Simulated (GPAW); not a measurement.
# SnO2 (Cassiterite) (P4_2/mnm) in GPAW: notebook, part 3 of 3

GPAW 26.7.0. The steps go on from the part before.

**5. Relaxation of cell and atoms, BLYP+D3(BJ)**

run.py

```python
from ase.calculators.mixing import SumCalculator
from ase.filters import FrechetCellFilter
from ase.io import read, write
from ase.optimize import LBFGS
from dftd3.ase import DFTD3
from gpaw import GPAW, PW, setup_paths

setup_paths.insert(0, '.')

atoms = read('SnO2.cif')

calc = GPAW(mode=PW(800),
            xc='BLYP',
            kpts={'size': (4, 4, 5), 'gamma': True},
            occupations={'name': 'fermi-dirac', 'width': 0.05},
            nbands=43,
            convergence={'density': 1e-05, 'energy': 1e-05},
            eigensolver='davidson',
            maxiter=150,
            txt='gpaw.txt')
atoms.calc = SumCalculator([calc, DFTD3(method='blyp', damping='d3bj')])
opt = LBFGS(FrechetCellFilter(atoms), trajectory='relax.traj', logfile='-')
done = opt.run(fmax=0.05, steps=60)
calc.write('gs.gpw')
write('result.traj', atoms)
print('Converged:', done)
print('Cell:', atoms.cell.cellpar().round(4))
print('Volume:', round(atoms.get_volume(), 4))
print(atoms.get_scaled_positions().round(5))
```

SnO2.cif

```cif
data_SnO2
_cell_length_a 4.73800000
_cell_length_b 4.73800000
_cell_length_c 3.18650000
_cell_angle_alpha 90.00000000
_cell_angle_beta 90.00000000
_cell_angle_gamma 90.00000000
_space_group_name_H-M_alt 'P1'
_space_group_name_Hall 'P 1'
_space_group_IT_number 1
loop_
_space_group_symop_operation_xyz
'x,y,z'
loop_
_atom_site_label
_atom_site_type_symbol
_atom_site_symmetry_multiplicity
_atom_site_Wyckoff_symbol
_atom_site_fract_x
_atom_site_fract_y
_atom_site_fract_z
_atom_site_occupancy
Sn1 Sn 1 a 0.5000000000 0.5000000000 0.5000000000 1
Sn2 Sn 1 a 0.0000000000 0.0000000000 0.0000000000 1
O1 O 1 a 0.8071000000 0.1929000000 0.5000000000 1
O2 O 1 a 0.6929000000 0.6929000000 0.0000000000 1
O3 O 1 a 0.1929000000 0.8071000000 0.5000000000 1
O4 O 1 a 0.3071000000 0.3071000000 0.0000000000 1
```

Potentials or basis: PAW data sets generated in the run's folder for this functional, pw.

Launch:

```console
> gpaw-setup -f BLYP O Sn
> OMP_NUM_THREADS=1 python run.py
```

gpaw.txt:

```text
__  _  _
 | _ |_)|_||  |
 |__||  | ||/\| - 26.7.0

Input parameters:
  mode=PW(ecut=800.0),
  convergence={'density': 1e-05, 'energy': 1e-05},
  eigensolver=Davidson(niter=2),
  kpts=MonkhorstPack(size=(4, 4, 5), gamma=True),
  maxiter=150,
  nbands=43,
  occupations=Occupations(name='fermi-dirac', width=0.05),
  xc=XC(name='BLYP')

Diagonalizing LCAO Hamiltonian
Converting LCAO to pw mode
    .-----------.
   /|           |
  / |           |
 *  | O         |
 |  .---Sn-O----.
 | /       O   /
 |/   O       /
 Sn----------*

Atoms  # Å, Bohr magnetons
|   | symbol |        x |        y |        z |    initial magnetic moments |
|---|--------|----------|----------|----------|-----------------------------|
| 0 |     Sn | 2.369000 | 2.369000 | 1.593250 | ( 0.0000,  0.0000,  0.0000) |
| 1 |     Sn | 0.000000 | 0.000000 | 0.000000 | ( 0.0000,  0.0000,  0.0000) |
| 2 |      O | 3.824040 | 0.913960 | 1.593250 | ( 0.0000,  0.0000,  0.0000) |
| 3 |      O | 3.282960 | 3.282960 | 0.000000 | ( 0.0000,  0.0000,  0.0000) |
[... 494 lines left out ...]
| 5 |      O | 1.450207 |  1.450207 | -0.000000 | ( 0.0000,  0.0000,  0.0000) |

Unit cell  # Å
| periodic |        x |         y |         z |  lengths |    angles |
|----------|----------|-----------|-----------|----------|-----------|
|      yes | 4.764998 |  0.000002 |  0.000000 | 4.764998 | 90.000000 |
|      yes | 0.000002 |  4.764998 | -0.000000 | 4.764998 | 90.000000 |
|      yes | 0.000000 | -0.000000 |  3.214715 | 3.214715 | 89.999948 |

Number of symmetries: 8
Symmetry operations  # r_c * U_cc + t_c -> r_c
|   | kind |            matrix            |
|---|------|------------------------------|
| 0 |  E   |  1, 0, 0,  0, 1, 0,  0, 0, 1 |
| 1 |  σ   |  1, 0, 0,  0, 1, 0,  0, 0,-1 |
| 2 |  σ   |  0, 1, 0,  1, 0, 0,  0, 0, 1 |
| 3 |  C2  |  0, 1, 0,  1, 0, 0,  0, 0,-1 |
| 4 |  σ   |  0,-1, 0, -1, 0, 0,  0, 0, 1 |
| 5 |  C2  |  0,-1, 0, -1, 0, 0,  0, 0,-1 |
| 6 |  C2  | -1, 0, 0,  0,-1, 0,  0, 0, 1 |
| 7 |  i   | -1, 0, 0,  0,-1, 0,  0, 0,-1 |
[... 212 lines left out ...]
            O
              Sn
                 O
            O
       Sn

Atoms  # Å, Bohr magnetons
|   | symbol |        x |        y |         z |    initial magnetic moments |
|---|--------|----------|----------|-----------|-----------------------------|
| 0 |     Sn | 2.385469 | 2.385469 |  1.610349 | ( 0.0000,  0.0000,  0.0000) |
| 1 |     Sn | 0.000000 | 0.000000 | -0.000000 | ( 0.0000,  0.0000,  0.0000) |
| 2 |      O | 3.837653 | 0.933285 |  1.610349 | ( 0.0000,  0.0000,  0.0000) |
| 3 |      O | 3.318752 | 3.318752 | -0.000000 | ( 0.0000,  0.0000,  0.0000) |
| 4 |      O | 0.933285 | 3.837653 |  1.610349 | ( 0.0000,  0.0000,  0.0000) |
| 5 |      O | 1.452186 | 1.452186 | -0.000000 | ( 0.0000,  0.0000,  0.0000) |
[... 229 lines left out ...]
            O
              Sn
                 O
            O
       Sn

Atoms  # Å, Bohr magnetons
|   | symbol |        x |        y |         z |    initial magnetic moments |
|---|--------|----------|----------|-----------|-----------------------------|
| 0 |     Sn | 2.391109 | 2.391109 |  1.615967 | ( 0.0000,  0.0000,  0.0000) |
| 1 |     Sn | 0.000000 | 0.000000 | -0.000000 | ( 0.0000,  0.0000,  0.0000) |
| 2 |      O | 3.850361 | 0.931857 |  1.615967 | ( 0.0000,  0.0000,  0.0000) |
| 3 |      O | 3.322961 | 3.322961 | -0.000000 | ( 0.0000,  0.0000,  0.0000) |
| 4 |      O | 0.931857 | 3.850361 |  1.615967 | ( 0.0000,  0.0000,  0.0000) |
| 5 |      O | 1.459257 | 1.459257 | -0.000000 | ( 0.0000,  0.0000,  0.0000) |
[... 464 lines left out ...]
Forces  # eV/Ang
|        x |        y |        z |
|----------|----------|----------|
|  0.00000 |  0.00000 |  0.00000 |  # Sn   0
|  0.00000 |  0.00000 |  0.00000 |  # Sn   1
|  0.03556 | -0.03556 |  0.00000 |  # O    2
| -0.03553 | -0.03553 |  0.00000 |  # O    3
| -0.03556 |  0.03556 | -0.00000 |  # O    4
|  0.03553 |  0.03553 | -0.00000 |  # O    5

# Writing to gs.gpw (mode='')
```

What came out:

- Free energy: -39.1323 eV
- Relaxed volume: 12.33 Å³/atom
- Relaxed cell: a = 4.784 Å, b = 4.784 Å, c = 3.234 Å, α = 90.00°, β = 90.00°, γ = 90.00°
- Space group after relaxing (to 0.05 Å): P4_2/mnm (No. 136)
- Energy gained by relaxing: 10.7 meV/atom
- Ionic steps: 6
- Pressure after relaxing: -0.2 GPa
- Largest force after relaxing: 0.035 eV/Å
- Band gap on the k mesh: 0.91 eV, direct
- Dispersion energy per atom: -0.473 eV

Forces on the atoms (eV/Å):
```
Sn   0.000  0.000  0.000
Sn   0.000  0.000  0.000
O    0.025 -0.025  0.000
O   -0.025 -0.025  0.000
O   -0.025  0.025  0.000
O    0.025  0.025  0.000
```

The path:
| step | energy change (eV) | largest force (eV/Å) | pressure (GPa) | volume (Å³) |
| --- | --- | --- | --- | --- |
| 1 | 0.0000 | 0.3136 | 7.17 | 71.53 |
| 2 | -0.0167 | 0.1910 | 6.16 | 71.81 |
| 3 | -0.0504 | 0.1850 | 2.31 | 72.99 |
| 4 | -0.0565 | 0.1916 | 1.45 | 73.31 |
| 5 | -0.0630 | 0.1056 | -0.03 | 73.91 |
| 6 | -0.0641 | 0.0347 | -0.17 | 74.00 |

Final structure:
```
CELL_PARAMETERS angstrom
4.78386 0.00000 0.00000
0.00000 4.78386 0.00000
0.00000 0.00000 3.23353
ATOMIC_POSITIONS crystal
Sn 0.50000 0.50000 0.50000
Sn 0.00000 0.00000 0.00000
O 0.80568 0.19432 0.50000
O 0.69432 0.69432 0.00000
O 0.19432 0.80568 0.50000
O 0.30568 0.30568 0.00000
```

Levels at points of the mesh, in eV from the valence-band top:
| k point | band 23 | band 24 | band 25 | band 26 | band 27 | band 28 | band 29 | band 30 |
| --- | --- | --- | --- | --- | --- | --- | --- | --- |
| (0.00, 0.00, 0.00) | -1.22 | -0.73 | -0.73 | 0.00 | 0.91 | 5.87 | 6.28 | 6.28 |
| (0.50, 0.00, 0.00) | -1.17 | -1.17 | -0.59 | -0.59 | 4.10 | 4.10 | 7.01 | 7.01 |
| (0.50, 0.50, 0.00) | -1.30 | -1.30 | -0.84 | -0.84 | 4.49 | 4.49 | 7.39 | 7.39 |

Caveat: the k mesh is coarse; the real-space grid changes only in steps as the cell moves; spin-orbit coupling is left out, which moves the levels of the heavy elements. Zero-point motion and thermal expansion aren't in these numbers.

**6. Relaxation of cell and atoms, OLYP+D4, target pressure 2 GPa, at which the enthalpy is minimised**

run.py

```python
from ase.calculators.mixing import SumCalculator
from ase.filters import FrechetCellFilter
from ase.io import write
from ase.optimize import FIRE
from ase.spacegroup import crystal
from ase.units import GPa
from dftd4.ase import DFTD4
from gpaw import GPAW, PW, setup_paths

setup_paths.insert(0, '.')

# Sn 2a
# O 4f
atoms = crystal(['Sn', 'O'],
                basis=[[0.5, 0.5, 0.5],
                       [0.8071, 0.1929, 0.5]],
                spacegroup=136, setting=1,  # P4_2/mnm
                cellpar=[4.738, 4.738, 3.1865, 90.0, 90.0, 90.0],
                primitive_cell=True)

calc = GPAW(mode=PW(800),
            xc='GGA_X_OPTX+GGA_C_LYP',
            kpts={'size': (4, 4, 5), 'gamma': True},
            occupations={'name': 'fermi-dirac', 'width': 0.05},
            nbands=43,
            convergence={'density': 1e-05, 'energy': 1e-05},
            eigensolver='davidson',
            maxiter=150,
            txt='gpaw.txt')
atoms.calc = SumCalculator([calc, DFTD4(method='olyp')])
opt = FIRE(FrechetCellFilter(atoms, scalar_pressure=2 * GPa), trajectory='relax.traj', logfile='-')
done = opt.run(fmax=0.02, steps=60)
calc.write('gs.gpw')
write('result.traj', atoms)
print('Converged:', done)
print('Cell:', atoms.cell.cellpar().round(4))
print('Volume:', round(atoms.get_volume(), 4))
print(atoms.get_scaled_positions().round(5))
```

Potentials or basis: PAW data sets generated in the run's folder for this functional, pw.

Launch:

```console
> gpaw-setup -f GGA_X_OPTX+GGA_C_LYP O Sn
> OMP_NUM_THREADS=1 python run.py
```

Results (log left out):

- Free energy: -40.0175 eV
- Relaxed volume: 11.76 Å³/atom
- Relaxed cell: a = 4.712 Å, b = 4.712 Å, c = 3.178 Å, α = 90.00°, β = 90.00°, γ = 90.00°
- Space group after relaxing (to 0.05 Å): P4_2/mnm (No. 136)
- Energy change on relaxing (the enthalpy is what falls): -0.0 meV/atom
- Ionic steps: 25
- Pressure after relaxing: 1.9 GPa
- Largest force after relaxing: 0.006 eV/Å
- Band gap on the k mesh: 1.61 eV, direct
- Dispersion energy per atom: -0.712 eV

Forces in eV/Å, atoms in the order of the input:
```
Sn   0.000  0.000  0.000
Sn   0.000  0.000  0.000
O    0.004 -0.004  0.000
O   -0.004  0.004  0.000
O    0.004  0.004  0.000
O   -0.004 -0.004  0.000
```

Stress tensor (GPa, compression positive):
```
1.74 0.00 0.00
0.00 1.74 0.00
0.00 0.00 2.27
```

Step by step:
| step | energy change (eV) | largest force (eV/Å) | pressure (GPa) | volume (Å³) |
| --- | --- | --- | --- | --- |
| 1 | 0.0000 | 0.2236 | -0.44 | 71.53 |
| 2 | -0.0019 | 0.1749 | -0.34 | 71.47 |
| 3 | -0.0041 | 0.0845 | -0.12 | 71.34 |
| 4 | -0.0044 | 0.0199 | 0.26 | 71.15 |
| 5 | -0.0025 | 0.1054 | 0.84 | 70.91 |
| 6 | 0.0006 | 0.1429 | 1.56 | 70.65 |
| 7 | 0.0005 | 0.1340 | 1.58 | 70.64 |
| 8 | 0.0002 | 0.1170 | 1.61 | 70.64 |
| 9 | -0.0002 | 0.0927 | 1.66 | 70.63 |
| 10 | -0.0004 | 0.0627 | 1.73 | 70.62 |
| 11 | -0.0006 | 0.0288 | 1.80 | 70.61 |
| 12 | -0.0005 | 0.0061 | 1.88 | 70.59 |
| 13 | -0.0002 | 0.0360 | 1.96 | 70.58 |
| 14 | -0.0002 | 0.0353 | 1.96 | 70.58 |
| 15 | -0.0002 | 0.0344 | 1.96 | 70.58 |
| 16 | -0.0002 | 0.0327 | 1.96 | 70.58 |
| 17 | -0.0002 | 0.0303 | 1.95 | 70.58 |
| 18 | -0.0002 | 0.0276 | 1.95 | 70.58 |
| 19 | -0.0002 | 0.0244 | 1.95 | 70.58 |
| 20 | -0.0003 | 0.0209 | 1.94 | 70.58 |
| 21 | -0.0003 | 0.0166 | 1.94 | 70.57 |
| 22 | -0.0003 | 0.0117 | 1.93 | 70.57 |
| 23 | -0.0003 | 0.0060 | 1.93 | 70.57 |
| 24 | -0.0003 | 0.0001 | 1.92 | 70.57 |
| 25 | -0.0003 | 0.0062 | 1.92 | 70.57 |

Final structure:
```
CELL_PARAMETERS angstrom
4.71246 0.00000 0.00000
0.00000 4.71246 0.00000
0.00000 0.00000 3.17767
ATOMIC_POSITIONS crystal
Sn 0.50000 0.50000 0.50000
Sn 0.00000 0.00000 0.00000
O 0.80545 0.19455 0.50000
O 0.19455 0.80545 0.50000
O 0.30545 0.30545 0.00000
O 0.69455 0.69455 0.00000
```

Levels at points of the mesh, in eV from the valence-band top:
```
           k point  band 24  band 25  band 26  band 27  band 28  band 29
(0.00, 0.00, 0.00)    -0.77    -0.77     0.00     1.61     6.57     6.75
(0.50, 0.00, 0.00)    -1.19    -0.62    -0.62     4.77     4.77     7.56
(0.50, 0.50, 0.00)    -1.31    -0.89    -0.89     5.19     5.19     7.98
```

Caveat: the k mesh is coarse; the real-space grid changes only in steps as the cell moves; spin-orbit coupling is left out, which moves the levels of the heavy elements.

**7. Overview**

```tsv
task	level	potentials or basis	cell	k mesh	cutoff (eV)	maxiter	eigensolver	optimizer	fmax	max steps	gap on the mesh (eV)	pressure (GPa)	relaxed volume (Å³/atom)	largest force (eV/Å)
single point	PBE	GPAW PAW data sets (gpaw-data 1.2.1), pw	as given	5 × 5 × 7	600	120	-	-	-	-	1.31	4.6	-	0.27
relaxation of cell and atoms	OLYP	PAW data sets generated in the run's folder for this functional, pw	relaxed	4 × 4 × 5	800	150	davidson	BFGS	0.02 eV/Å	100	0.93	0.0	12.59	-
relaxation of cell and atoms	WC	PAW data sets generated in the run's folder for this functional, pw	relaxed to 2 GPa	4 × 4 × 5	800	150	-	BFGS	0.02 eV/Å	60	1.12	1.9	-	0.01
relaxation of cell and atoms	BLYP+D3(BJ)	PAW data sets generated in the run's folder for this functional, pw	relaxed	4 × 4 × 5	800	150	davidson	LBFGS	0.05 eV/Å	60	0.91	-0.2	12.33	0.03
relaxation of cell and atoms	OLYP+D4	PAW data sets generated in the run's folder for this functional, pw	relaxed to 2 GPa	4 × 4 × 5	800	150	davidson	FIRE	0.02 eV/Å	60	1.61	1.9	-	0.01
```

Alike in all rows: no spin polarisation; smearing fermi-dirac 0.05 eV.

Caveats: spin-orbit coupling is left out, which moves the levels of the heavy elements; the real-space grid changes only in steps as the cell moves (some runs); the cutoff is short for stress and forces, so pressures can be off by a GPa or more (some runs).

Total energies depend on the potentials used, so only differences within one code and one set of settings carry meaning.
